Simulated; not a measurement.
# TePb (Fm-3m): a series of runs

The runs below take TePb through band structure, single point, equation of state, with PBEsol, RPBE+D3(BJ).

Program: an electronic-structure code. These are calculated values, not measurements. Logs are shortened: lines on timing, memory, paths and dates and some standing lists are left out, and cuts for length are marked.

**Experimental background.**

A printed reference work, monograph reports, for a bulk crystal of TePb at 4.2 K: band gap 0.19 eV (direct).

The runs below are set against these values where they give the same quantity.

**1. The structure**

Symmetry: Fm-3m, No. 225, cubic system. The conventional cell has a = 6.462 Å, b = 6.462 Å, c = 6.462 Å, α = 90.00°, β = 90.00°, γ = 90.00°. Pb (site symmetry m-3m) has 6 Te at 3.23 Å as nearest neighbours. Te (site symmetry m-3m) is surrounded by 6 Pb at 3.23 Å.

**2. Band structure, PBEsol, spin-orbit coupling, no magnetisation**

input.yaml

```yaml
crystal:
  lattice:
    - [0.0, 3.231, 3.231]
    - [3.231, 0.0, 3.231]
    - [3.231, 3.231, 0.0]
  atoms:
    - { symbol: Pb, position: [0.0, 0.0, 0.0] }
    - { symbol: Te, position: [0.5, 0.5, 0.5] }
hamiltonian:
  xc: pbesol
  pseudopotentials: { kind: paw_fr }
magnetization:
  noncollinear: true
  spin_orbit: true
kpoints:
  mp_grid: { grid: [7, 7, 7] }
  band_path:
    path:
      - [[0.0, 0.0, 0.0], [0.5, 0.0, 0.5], [0.5, 0.25, 0.75], [0.375, 0.375, 0.75], [0.0, 0.0, 0.0], [0.5, 0.5, 0.5], [0.625, 0.25, 0.625], [0.5, 0.25, 0.75], [0.5, 0.5, 0.5], [0.375, 0.375, 0.75]]
      - [[0.625, 0.25, 0.625], [0.5, 0.0, 0.5]]
    npoints: 14
scf:
  occupations: { method: fermi_dirac, width: 0.05 }
  n_extra_bands: 6
output:
  forces: true
  stress: true
  eigenvalues: true
  fatbands: false
```

Potentials or basis: built-in PAW.

Launch:

```
dft run input.yaml --threads 2 --pin off --max-ram 5120MiB --backend cpu --events-out ev --progress --plain --runs-dir out
```

Output:

```text
Warning: RAYON_NUM_THREADS=2 ignored (pool sized by the plan → 2); use --threads N
scf.n_extra_bands = 6 over 30 filled bands (N_el = 30.0): the run solves 36 bands
Engine: dft, aarch64-unknown-linux-gnu
Pseudopotentials: kind: paw_fr
Pseudopotential: Pb, paw_fr, valence charge 14, recommended cutoff 420 eV (normal), Pb.paw#standard-fr
Pseudopotential: Te, paw_fr, valence charge 16, recommended cutoff 420 eV (normal), Te.paw#standard-fr
Functional definition: PBEsol
  exchange = pbesol_x
  correlation = pbesol_c
non-collinear run that drives no moment, with spin-orbit: no starting moment large enough to seed its density (crystal.atoms[].spin), no starting occupations that ask for one, no magnetisation constraint and no magnetic field, so the semilocal B_xc is pinned to zero
Crystal: 2 atoms, lattice volume = 67.459 Å³
Basis set: ecut = 420 eV, 1363 PW (Γ), exchange–correlation on 64×64×64 points (8 copies of the dense FFT grid, shifted against one another)
Bands: 36, of which v1, the nominal top of the filled ones, is band 30 counted from 1 (29 counted from 0)
Symmetry: 48 space group operations + 48 with time reversal
Magnetic group: BNS 225.117 (UNI 1619), of the structure as read, at distance tolerance 4.1e-5 Å
k-points: 20 of 343
Projection manifold: j_resolved (fully-relativistic pseudo-atomic orbitals)
Non-local potential: Pb, projectors of the file, l = 0: 2, l = 1: 4, l = 2: 4, l = 3: 4
Non-local potential: Te, projectors of the file, l = 0: 2, l = 1: 4, l = 2: 4, l = 3: 4
PAW form: soft (Blöchl's): semilocal exchange-correlation on the pseudo side does not see the compensation charge
PAW frozen core: Pb, regenerated for the run's functional, and the local potential with it (the file was generated under x = pbe(κ = 0.804, μ = 0.2195149727645171), c = pbe(β = 0.06672455060314922))
PAW frozen core: Te, regenerated for the run's functional, and the local potential with it (the file was generated under x = pbe(κ = 0.804, μ = 0.2195149727645171), c = pbe(β = 0.06672455060314922))
PAW one-centre angular grid: Pb, 590 points (default); XC on 96 Gauss nodes
PAW one-centre angular grid: Te, 590 points (default); XC on 64 Gauss nodes
Initial density: superposition of atomic densities (chi_scale 0.1, normalization cell, long waves kept (reshape's long-wave potential 0.00 eV rms))
Initial wavefunctions: pseudopotential atomic-orbital guess
Functional: x = pbesol(κ = 0.804, μ = 0.12345679012345678), c = pbesol(β = 0.046)
SCF iter   1: F=—  HF=-18697.816076 eV  |F-HF|=—  |Δ(HF+E_count)|=         —  Δρ=2.31e-2  dr2=1.00e0  dr2_m=0.00e0 (ungated)  ethr=3.10e-3  |M|=0.00e0 ∫|m|=0.00e0 μB  |m|>n=0.0e0 m-floor=0.0e0 τ_xc=0.0e0  β_m=0.30  ⟨swp⟩=11.4  Hψ=2075  notcnv=0
preconditioner: auto → none  [insulator: Δε(μ)=0.544 eV  Ē_g=13.371 eV  σ=0.050 eV  W_gap=0.99  n_scr=14 (ndim 8)  ℏωp=20.2 eV  f_vac=0.000  D(μ)=0.01/eV (n_scr^D=0)  ε∞_Penn≈3.3]
SCF iter   2: F=—  HF=-18697.506681 eV  |F-HF|=—  |Δ(HF+E_count)|=   3.09e-1  Δρ=7.54e-3  dr2=7.51e-2  dr2_m=0.00e0 (ungated)  ethr=3.10e-3  |M|=0.00e0 ∫|m|=0.00e0 μB  |m|>n=0.0e0 m-floor=0.0e0 τ_xc=0.0e0  β_m=0.35  ⟨swp⟩=3.1  Hψ=597  notcnv=0  defer=30
SCF iter   3: F=—  HF=-18697.489688 eV  |F-HF|=—  |Δ(HF+E_count)|=   1.70e-2  Δρ=3.44e-3  dr2=6.27e-3  dr2_m=0.00e0 (ungated)  ethr=2.50e-4  |M|=0.00e0 ∫|m|=0.00e0 μB  |m|>n=0.0e0 m-floor=0.0e0 τ_xc=0.0e0  β_m=0.56  ⟨swp⟩=3.5  Hψ=570  notcnv=0  defer=30
SCF iter   4: F=—  HF=-18697.489819 eV  |F-HF|=—  |Δ(HF+E_count)|=   1.31e-4  Δρ=7.15e-4  dr2=4.41e-4  dr2_m=0.00e0 (ungated)  ethr=2.09e-5  |M|=0.00e0 ∫|m|=0.00e0 μB  |m|>n=0.0e0 m-floor=0.0e0 τ_xc=0.0e0  β_m=0.61  ⟨swp⟩=2.0  Hψ=616  notcnv=0  defer=30
SCF iter   5: F=—  HF=-18697.489797 eV  |F-HF|=—  |Δ(HF+E_count)|=   2.20e-5  Δρ=1.22e-4  dr2=9.70e-6  dr2_m=0.00e0 (ungated)  ethr=1.47e-6  |M|=0.00e0 ∫|m|=0.00e0 μB  |m|>n=0.0e0 m-floor=0.0e0 τ_xc=0.0e0  β_m=0.63  ⟨swp⟩=2.1  Hψ=545  notcnv=0  defer=30
SCF iter   6: F=—  HF=-18697.489795 eV  |F-HF|=—  |Δ(HF+E_count)|=   2.68e-6  Δρ=2.62e-5  dr2=7.67e-7  dr2_m=0.00e0 (ungated)  ethr=3.23e-8  |M|=0.00e0 ∫|m|=0.00e0 μB  |m|>n=0.0e0 m-floor=0.0e0 τ_xc=0.0e0  β_m=0.75  ⟨swp⟩=2.8  Hψ=553  notcnv=0  defer=30
SCF iter   7: F=-18697.489794 eV  HF=-18697.489794 eV  |F-HF|=6.75e-9  |Δ(HF+E_count)|=   1.81e-7  Δρ=3.42e-6  dr2=1.27e-8  dr2_m=0.00e0 (ungated)  ethr=3.33e-10  |M|=0.00e0 ∫|m|=0.00e0 μB  |m|>n=0.0e0 m-floor=0.0e0 τ_xc=0.0e0  ⟨swp⟩=11.5  Hψ=1731  notcnv=0
SCF 1 converged in 7 iterations: F = -18697.489794 eV  dr2 = 1.27e-8
NSCF: frozen V_eff on 142 k-points
SCF converged after 7 iterations
Magnetization: |M| = 0.0000 μB,  M = (+0.0000, +0.0000, +0.0000) μB
Absolute magnetization: 0.0000 μB (∫|m|)
  site 0: m = (+0.0000, +0.0000, +0.0000) μB, |m| = 0.0000 μB  (R = 1.33 Å)
  site 1: m = (+0.0000, +0.0000, +0.0000) μB, |m| = 0.0000 μB  (R = 1.33 Å)
Free energy (F): -18697.489794 eV
Harris-Foulkes:  -18697.489794 eV  (|F-HF|=6.75e-9)
Internal energy: -18697.488357 eV  (E = F + TS)
E sigma→0 (E₀):  -18697.489076 eV
Entropy (-TS):   -0.001437 eV (-0.718 meV/atom)
Fermi energy:    8.581246 eV
--- Per-component energies (eV) ---
  E_band       = -319.615903
  E_kinetic    = 469.699882
  E_local      = -2389.979910  (includes V_loc(G=0)·N_el)
  E_nonlocal   = 45.437074
  E_hartree    = 1253.643713
  E_xc         = -342.816205
  E_vxc        = -237.383111  (∫ρ·V_xc dr)
  E_paw        = -14881.006558  (= ΣΔE_a)
  E_vpaw       = -714.674359  (= ΣTr[D̂ρ^β])
  E_aug_tail   = -0.000150  (compensation charges beyond the density's cutoff)
  E_ewald      = -2852.919164
  E_core_change = 0.452960  (= ΣΔE_core)
  E_smearing   = -0.001437  (= −TS)
  E_closure    = 0.000000  (closes the sum)
  Σ components = -18697.489794   (vs F -18697.489794, Δ=0.00e0)
--- Forces (eV/Å), atoms counted from 1 ---
  atom   1  Pb     0.00000000     0.00000000    -0.00000000
  atom   2  Te     0.00000000    -0.00000000     0.00000000
  max |Σ_I F_I| component: 8.84e-29 eV/Å
--- Stress (GPa, compression-positive) ---
       -0.652287      -0.000000      -0.000000
       -0.000000      -0.652287       0.000000
        0.000000       0.000000      -0.652287
  P = ⅓ Tr σ = -0.6523 GPa (-6.523 kbar)
--- Band table (eV; the first three rows and the last of 20) ---
  k-point 0: bands = ["-28.5224", "-28.5224", "-28.5224", "-28.5224", "-27.0556", "-27.0556", "-27.0556", "-27.0556", "-27.0525", "-27.0525", "-9.4698", "-9.4698", "-9.4698", "-9.4698", "-6.8993", "-6.8993", "-6.8993", "-6.8993", "-6.8908", "-6.8908", "-3.5178", "-3.5178", "2.9795", "2.9795", "6.3594", "6.3594", "7.4926", "7.4926", "7.4926", "7.4926", "11.0772", "11.0772", "13.2105", "13.2105", "13.2105", "13.2105"]
  k-point 1: bands = ["-28.5224", "-28.5224", "-28.5223", "-28.5223", "-27.0556", "-27.0556", "-27.0555", "-27.0555", "-27.0524", "-27.0524", "-9.4703", "-9.4703", "-9.4688", "-9.4688", "-6.9026", "-6.9026", "-6.8981", "-6.8981", "-6.8885", "-6.8885", "-3.3461", "-3.3461", "2.4164", "2.4164", "6.5282", "6.5282", "7.5317", "7.5317", "7.7044", "7.7044", "10.5050", "10.5050", "12.1481", "12.1481", "12.3765", "12.3765"]
  k-point 2: bands = ["-28.5223", "-28.5223", "-28.5222", "-28.5222", "-27.0556", "-27.0556", "-27.0553", "-27.0553", "-27.0522", "-27.0522", "-9.4716", "-9.4716", "-9.4667", "-9.4667", "-6.9102", "-6.9102", "-6.8952", "-6.8952", "-6.8833", "-6.8833", "-2.8639", "-2.8639", "1.2512", "1.2512", "6.8372", "6.8372", "7.6583", "7.6583", "8.1055", "8.1055", "9.4814", "9.4814", "10.7908", "10.7908", "11.1699", "11.1699"]
  k-point 19: bands = ["-28.5222", "-28.5222", "-28.5221", "-28.5221", "-27.0554", "-27.0554", "-27.0553", "-27.0553", "-27.0519", "-27.0519", "-9.4728", "-9.4728", "-9.4667", "-9.4667", "-6.9306", "-6.9306", "-6.8986", "-6.8986", "-6.8732", "-6.8732", "-1.7543", "-1.7543", "0.5899", "0.5899", "4.5210", "4.5210", "5.1408", "5.1408", "7.8177", "7.8177", "10.2478", "10.2478", "13.1740", "13.1740", "13.9218", "13.9218"]
```

It took 27 s on 2 threads of Arm Neoverse V1, shared host; peak memory 0.63 GiB.

Results:

```
Free energy             : -18697.4898 eV
Pressure                : -0.7 GPa
Band gap along the path : 0.13 eV, direct
```

Levels at the corners of the path, in eV from the Fermi level:
| point | band 28 | band 29 | band 30 | band 31 | band 32 | band 33 |
| --- | --- | --- | --- | --- | --- | --- |
| Γ | -1.09 | -1.09 | -1.09 | 2.50 | 2.50 | 4.63 |
| X | -3.30 | -2.58 | -2.58 | 3.18 | 3.18 | 4.42 |
| W | -3.91 | -0.44 | -0.44 | 1.40 | 1.40 | 5.04 |
| K | -2.67 | -1.97 | -1.97 | 2.95 | 2.95 | 3.97 |
| Γ | -1.09 | -1.09 | -1.09 | 2.50 | 2.50 | 4.63 |
| L | -0.73 | -0.11 | -0.11 | 0.02 | 0.02 | 1.18 |
| U | -2.67 | -1.97 | -1.97 | 2.95 | 2.95 | 3.97 |
| W | -3.91 | -0.44 | -0.44 | 1.40 | 1.40 | 5.04 |
| L | -0.73 | -0.11 | -0.11 | 0.02 | 0.02 | 1.18 |
| K | -2.67 | -1.97 | -1.97 | 2.95 | 2.95 | 3.97 |
| U | -2.67 | -1.97 | -1.97 | 2.95 | 2.95 | 3.97 |
| X | -3.30 | -2.58 | -2.58 | 3.18 | 3.18 | 4.42 |

Caveat: this odd mesh misses L, where the gap lies, so gap, dielectric constants and Born charges aren't listed; the PAW data sets come from PBE, with cores solved anew for the run's functional, which leaves a small shift of forces and pressure.

[end of part 1 of 2]
